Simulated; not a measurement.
Si: strain energy, fitted

Si, P6_3/mmc, a = 3.832 Å, c = 6.342 Å. This isn't the element's structure at ambient conditions. The program: r2SCAN, PAW, 500 eV, Γ-centred 12×12×4 mesh on 4 atoms, Gaussian smearing 0.02 eV; no spin polarisation. Series: shear of c along a, cell held, atoms relaxed; x is the strain in per cent (engineering shear). y is the free energy over the unstrained cell, V0 = 20.161 Å³/atom. Symmetry makes y even in x.

```
x (%) y (meV/atom)
  0.0          0.00
  1.5          0.76
  3.0          3.03
  4.5          6.82
  6.0         12.11
  9.0             ?
```

Question: Fit y = c2 x² + c4 x⁴ to the other rows, turn c2 into a modulus, and predict the missing energy.

Answer: Least squares on the rows shown. y = 0.33712 x² − 2.0148×10⁻⁵ x⁴. In eV per unit strain² c2 is 3.371; this is the shear stiffness (E = ½ C V0 γ²): 2 × 3.371 × 160.2 / (20.161) = 54 GPa. At x = 9.0 the fit asked for gives 27.17 meV/atom. The run gave 27.13 meV/atom, so the fit is 0.04 meV/atom too high, a small miss on the scale of the series. The form still works here, 50 % of the fitted range beyond its end.

Run times: 12 of the runs behind this (inputs of 4 atoms) took 3.9 s to 2.8 min of wall time each (median 81 s), on one thread of AMD EPYC (Zen 3) or Intel Xeon 6975P-C (Granite Rapids). The hosts were shared, so the times are rough. The program was a development build.
